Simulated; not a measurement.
# TlBi₂

The computed numbers are results of r²SCAN, scalar-relativistic (no spin polarisation) in a plane-wave PAW code at 500 eV, 8×8×10 k-mesh, Gaussian smearing of 0.05 eV; PAW files: the program's generated set soft_2.

```
Bi Tl
1.0
     5.68215    0.00000    0.00000
    -2.84108    4.92089    0.00000
     0.00000    0.00000    3.42795
Bi Tl
2 1
Direct
  0.66667 0.33333 0.50000
  0.33333 0.66667 0.50000
  0.00000 0.00000 0.00000
```

The chain of runs began from a structure of the Materials Project database, expanded in volume; all values here are this work's own. Such entries can be computed or ordered models and not known phases.

The cell is relaxed to zero pressure at this level.

The cell has space group P6/mmm (read at 0.01 Å). In it the stress is 0.06, 0.06, -0.07, 0.00, 0.00, 0.00 GPa, so the shape isn't fully relaxed, and the largest force component 0.000 eV/Å. Each change below starts from this cell, without further relaxation. Stress is in GPa, positive in compression, in the order xx, yy, zz, yz, xz, xy; energies are counted from the cell above and are free energies with the smearing's entropy, which match forces and stress in a metal.

Problem. What happens when atom 1 (Bi) is moved by 0.02 Å along x?

Solution. The energy changes by 0.2 meV per cell, and the force on it along the shift is -0.0205 eV/Å (−F/u = 1.03 eV/Å²). Stress: 0.08, 0.05, -0.05, 0.00, 0.00, 0.04.
| atom | Fx (eV/Å) | Fy | Fz |
| --- | --- | --- | --- |
| Bi1 | -0.021 | -0.003 | 0.000 |
| Bi2 | 0.009 | 0.003 | 0.000 |
| Tl3 | 0.011 | 0.000 | 0.000 |

Problem. What stress follows from an engineering strain of 3 % in xy, atoms carried along?

Solution. 0.11, 0.04, 0.06, 0.00, 0.00, -0.18 GPa; the energy changes by 1.4 meV per cell.
```tsv
atom	Fx (eV/Å)	Fy	Fz
Bi1	0.046	0.006	0.000
Bi2	-0.046	-0.006	0.000
Tl3	0.000	0.000	0.000
```
The change of the stress over the strain gives a clamped-atom stiffness of about 6.1 GPa for this component.
In a harmonic crystal the energy would rise by V(½Cε² − σ₀ε), with σ₀ the stress of the unstrained cell, = 1.6 meV, close to the run's value; the rest is anharmonic or numerical.

Problem. All atoms and the cell are disturbed at random:
```
CELL_PARAMETERS angstrom
5.74623 0.01472 0.04528
-2.86037 4.94230 -0.01257
0.02731 0.00701 3.36408
ATOMIC_POSITIONS crystal
Bi 0.64403 0.31351 0.51095
Bi 0.34477 0.67680 0.48869
Tl 0.01119 0.00968 0.00036
```
Give the energy change, the stress and the forces.

Solution. 42.8 meV per cell; stress -0.72, 0.27, 2.05, -0.06, -0.21, -0.22 GPa.
| atom | Fx (eV/Å) | Fy | Fz |
| --- | --- | --- | --- |
| Bi1 | 0.195 | 0.280 | -0.047 |
| Bi2 | -0.113 | -0.197 | 0.043 |
| Tl3 | -0.082 | -0.082 | 0.005 |

Spin–orbit coupling, which matters for such heavy elements, is left out.

Time and hardware: 4 timed runs behind this (r2SCAN single point; inputs of 3 atoms) took 16 to 44 s of wall time each, on 4 threads of Arm Neoverse V2. Launch command: `dft run input.yaml --threads 4 --pin off --max-ram 7168MiB --backend cpu --events-out ev --progress --plain --runs-dir out`. The hosts were shared, so the times are rough. The program was a development build.
